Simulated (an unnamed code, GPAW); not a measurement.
LiHF$_{2}$: GLLB-SC, run from Python

These are simulated results from GPAW 26.7.0, not measurements. The cell began as a database structure and was relaxed with r2SCAN+rVV10 in plane waves (unnamed code). It may be hypothetical. All runs are without spin polarisation.

It is trigonal, R-3m (No. 166); conventional cell a = 2.935 Å, c = 13.093 Å, 8.14 Å³ an atom. Li is surrounded by 6 F at 1.99 Å; H is surrounded by 2 F at 1.13 Å; F is surrounded by 1 H at 1.13 Å and 3 Li at 1.99 Å.

GLLB-SC is a model potential. Its fundamental gap is the Kohn-Sham gap plus a derivative discontinuity, which the script evaluates at the band edges among the listed k points. Its total energy isn't variational and serves nothing here.

Input script:

```python
import json
from ase import Atoms
from gpaw import GPAW, PW, FermiDirac

atoms = Atoms(['Li', 'H', 'F', 'F'],
              cell=[[1.467701, 0.847378, 4.364459], [-1.467701, 0.847378, 4.364459], [0.0, -1.694755, 4.364459]],
              scaled_positions=[[0.0, 0.0, 0.0], [0.5, 0.5, 0.5], [0.413399, 0.413399, 0.413399], [0.586601, 0.586601, 0.586601]],
              pbc=True)
calc = GPAW(mode=PW(400), xc='GLLBSC', kpts={'size': (6, 6, 6), 'gamma': True},
            occupations=FermiDirac(0.02), maxiter=100, legacy_gpaw=True, txt='gpaw.txt')
atoms.calc = calc
res = {'energy': atoms.get_potential_energy(force_consistent=True)}
res['electrons'] = calc.get_number_of_electrons()
res['k'] = calc.get_ibz_k_points().tolist()
res['levels'] = [calc.get_eigenvalues(kpt=i).tolist() for i in range(len(res['k']))]
points = [[0.0, 0.0, 0.0], [0.5, 0.5, 0.5], [0.808203, 0.191797, 0.5], [0.5, -0.191797, 0.191797], [0.5, 0.0, 0.0], [0.345899, -0.345899, 0.0], [0.654101, 0.0, 0.345899], [0.5, 0.0, 0.5], [0.385417, 0.447917, 0.447917]]
bands = calc.fixed_density(kpts=points, symmetry='off', nbands=round(res['electrons']) // 2 + 6, convergence={'bands': -2}, txt='bands.txt')
res['points'] = [bands.get_eigenvalues(kpt=i).tolist() for i in range(len(points))]
homo, lumo = bands.get_homo_lumo()
potential = calc.hamiltonian.xc.response.calculate_discontinuity_potential(homo, lumo)
res['discontinuity'] = bands.hamiltonian.xc.response.calculate_discontinuity(potential)
json.dump(res, open('results.json', 'w'))
print('free energy (eV):', round(res['energy'], 5))
```

Command: `python run.py`.

The log gpaw.txt, trimmed of paths, versions and times, then the last line on the terminal. An iter line gives the energy in eV and the logarithms of the changes of orbitals (plane waves alone) and density (c: converged):

```
___ ___ ___ _ _ _
 |   |   |_  | | | |

 | | | | | . | | | |

 |__ |  _|___|_____|  26.7.0
 |___|_|

Input parameters:
  kpts: {gamma: True,
         size: (6, 6, 6)}
  maxiter: 100
  mode: {ecut: 400.0,
         name: pw}
  occupations: {fixmagmom: False,
                name: fermi-dirac,
                width: 0.02}
  xc: GLLBSC

System changes: positions, numbers, cell, pbc, initial_charges, initial_magmoms

Initialize ...

species:
  Li:
    name:    Lithium
    Z:       3.0
    valence: 1
    core:    2
    charge:  0.0  # [|e|]
    compensation charges:
      type: gauss
      rc: 0.33  # [Å]
      lmax: 2
    cutoffs:
      filter: 1.91  # [Å]
      core: 2.55  # [Å]
    projectors
    | kind |    occ | energy [eV] | rcut [Å] |

    |------|--------|-------------|----------|

    |   2s |  1.000 |      -4.279 |    1.058 |

    |   2p |  0.000 |      -2.495 |    1.058 |

    |    s |        |      22.932 |    1.058 |

    Using partial waves for Li as LCAO basis

  H:
    name:    Hydrogen
    Z:       1.0
    valence: 1
    core:    0
    charge:  0.0  # [|e|]
    compensation charges:
      type: gauss
      rc: 0.15  # [Å]
      lmax: 2
    cutoffs:
      filter: 0.85  # [Å]
      core: 0.53  # [Å]
    projectors
    | kind |    occ | energy [eV] | rcut [Å] |

    |------|--------|-------------|----------|

    |   1s |  1.000 |     -10.450 |    0.476 |

    |    s |        |      16.761 |    0.476 |

    |    p |        |       0.000 |    0.476 |

    Using partial waves for H as LCAO basis

  F:
    name:    Fluorine
    Z:       9.0
    valence: 7
    core:    2
    charge:  0.0  # [|e|]
    compensation charges:
      type: gauss
      rc: 0.20  # [Å]
      lmax: 2
    cutoffs:
      filter: 1.14  # [Å]
      core: 0.74  # [Å]
    projectors
    | kind |    occ | energy [eV] | rcut [Å] |

    |------|--------|-------------|----------|

    |   2s |  2.000 |     -36.122 |    0.635 |

    |   2p |  5.000 |     -16.598 |    0.635 |

    |    s |        |      -8.911 |    0.635 |

    |    p |        |      10.613 |    0.635 |

    |    d |        |       0.000 |    0.635 |

    Using partial waves for F as LCAO basis

Reference energy: -5624.085727  # eV

Spin-paired calculation

Convergence criteria:
 Maximum [total energy] change in last 3 cyles: 0.0005 eV / valence electron
 Maximum integral of absolute [dens]ity change: 0.0001 electrons / valence electron
 Maximum integral of absolute [eigenst]ate change: 4e-08 eV^2 / valence electron
 Maximum number of scf [iter]ations: 100
 (Square brackets indicate name in SCF output, whereas a 'c' in
 the SCF output indicates the quantity has converged.)

Symmetries present (total): 4

  ( 1  0  0)  ( 0  1  0)  ( 0 -1  0)  (-1  0  0)
  ( 0  1  0)  ( 1  0  0)  (-1  0  0)  ( 0 -1  0)
  ( 0  0  1)  ( 0  0  1)  ( 0  0 -1)  ( 0  0 -1)

216 k-points: 6 x 6 x 6 Monkhorst-Pack grid + [1/12,1/12,1/12]
68 k-points in the irreducible part of the Brillouin zone
       k-points in crystal coordinates                weights
   0:     0.00000000    0.00000000    0.00000000          1/216
   1:     0.00000000    0.00000000    0.16666667          2/216
   2:     0.00000000    0.00000000    0.33333333          2/216
   3:     0.00000000    0.00000000    0.50000000          1/216
   4:     0.16666667   -0.16666667    0.00000000          2/216
   5:     0.16666667   -0.16666667    0.16666667          4/216
   6:     0.16666667   -0.16666667    0.33333333          4/216
   7:     0.16666667   -0.16666667    0.50000000          2/216
   8:     0.16666667    0.00000000   -0.33333333          4/216
   9:     0.16666667    0.00000000   -0.16666667          4/216
          ...
  67:     0.50000000    0.50000000    0.50000000          1/216

Wave functions: Plane wave expansion
  Cutoff energy: 400.000 eV
  Number of coefficients (min, max): 584, 603
  Pulay-stress correction: 0.000000 eV/Ang^3 (de/decut=0.000000)
  Using FFTW library
  ScaLapack parameters: grid=1x1, blocksize=None
  Wavefunction extrapolation:
    Improved wavefunction reuse through dual PAW basis

Occupation numbers: Fermi-Dirac:
  width: 0.0200  # eV

Eigensolver
   Davidson(niter=2)

Densities:
  Coarse grid: 24*24*24 grid
  Fine grid: 48*48*48 grid
  Total Charge: 0.000000

Density mixing:
  Method: separate
  Backend: msr1
  Linear mixing parameter: 0.05
  old densities: 10
  Width of damping distribution: 1.1
  Damping of long wavelength oscillations: 20

Hamiltonian:
  XC and Coulomb potentials evaluated on a 48*48*48 grid
  Using the GLLBSC Exchange-Correlation functional
  External potential:
    NoExternalPotential

XC parameters: GLLBSC functional being used consists of
  -----------------------------------------------------------------------
  | Weight | Module     | Description                                   |

  -----------------------------------------------------------------------
  |  1.000 | SCREENING  | GGA_X_PBE_SOL with 2 nearest neighbor stencil |

  |  1.000 | RESPONSE   | eps=0.0500 eV                                 |

  |  1.000 | XC         | GGA_C_PBE_SOL with 2 nearest neighbor stencil |

  -----------------------------------------------------------------------

Total number of cores used: 1

Number of atoms: 4
Number of atomic orbitals: 13
Number of bands in calculation: 13
Number of valence electrons: 16
Bands to converge: occupied

... initialized

Initializing position-dependent things.

Density initialized from atomic densities
Creating initial wave functions:
  13 bands from LCAO basis set
Positions:
   0 Li     0.000000    0.000000    0.000000    ( 0.0000,  0.0000,  0.0000)
   1 H      0.000000    0.000000    6.546689    ( 0.0000,  0.0000,  0.0000)
   2 F      0.000000    0.000000    5.412789    ( 0.0000,  0.0000,  0.0000)
   3 F      0.000000    0.000001    7.680588    ( 0.0000,  0.0000,  0.0000)

Unit cell:
           periodic     x           y           z      points  spacing
  1. axis:    yes    1.467701    0.847378    4.364459    24     0.1040
  2. axis:    yes   -1.467701    0.847378    4.364459    24     0.1040
  3. axis:    yes    0.000000   -1.694755    4.364459    24     0.1040

  Lengths:   4.681955   4.681955   4.681954
  Angles:   36.538207  36.538207  36.538203

Effective grid spacing dv^(1/3) = 0.1331

iter:   1   -17.819524
iter:   2   -19.334540   -1.94  -1.05
iter:   3   -16.238030   -1.01  -1.03
iter:   4   -15.617098   -1.46  -1.40
iter:   5   -15.825425   -1.62  -1.34
iter:   6   -15.591561   -2.87  -1.74
iter:   7   -15.801650   -2.22  -1.60
iter:   8   -15.833026   -3.05  -2.16
iter:   9   -15.912854   -3.34  -2.24
iter:  10   -15.907813   -4.24  -3.00
iter:  11   -15.910598c  -5.14  -3.22
iter:  12   -15.906671c  -5.94  -3.74
iter:  13   -15.907251c  -7.04  -4.41c
iter:  14   -15.907935c  -7.49c -4.82c

Converged after 14 iterations.

Energy contributions relative to reference atoms: (reference = -5624.085727)

Kinetic:        +14.869466
Potential:      -12.328339
External:        +0.000000
XC:             -18.784363
Entropy (-ST):   -0.000000
Local:           +0.335300
SIC:             +0.000000
--------------------------
Free energy:    -15.907935
Extrapolated:   -15.907935

GLLBSC response reference energy: -6.48754 eV (from HOMO)

Showing only first 2 kpts
 Kpt  Band  Eigenvalues  Occupancy
  0     6     -6.69579    2.00000
  0     7     -6.48740    2.00000
  0     8      3.83700    0.00000
  0     9      9.20275    0.00000

  1     6     -6.74558    2.00000
  1     7     -6.54913    2.00000
  1     8      4.59358    0.00000
  1     9     10.00346    0.00000

Fermi level: -4.11127

Gap: 10.324 eV
Transition (v -> c):
  (s=0, k=0, n=7, [0.00, 0.00, 0.00]) -> (s=0, k=0, n=8, [0.00, 0.00, 0.00])
No difference between direct/indirect transitions

free energy (eV): -15.90793
```

The gap in the log is over the mesh alone; results.json adds the listed points. GLLB-SC gives a gap of 14.28 eV (10.324 eV Kohn-Sham over the listed points plus 3.955 eV discontinuity). On the same cell, plane-wave PBE (unnamed code, 10×10×10 k points and the special points) gives a gap of 8.46 eV and r2SCAN a gap of 9.24 eV; on shared hosts these took about 3 and 6.5 core-seconds on the 4-atom cell. Semilocal gaps usually lie below measured ones.
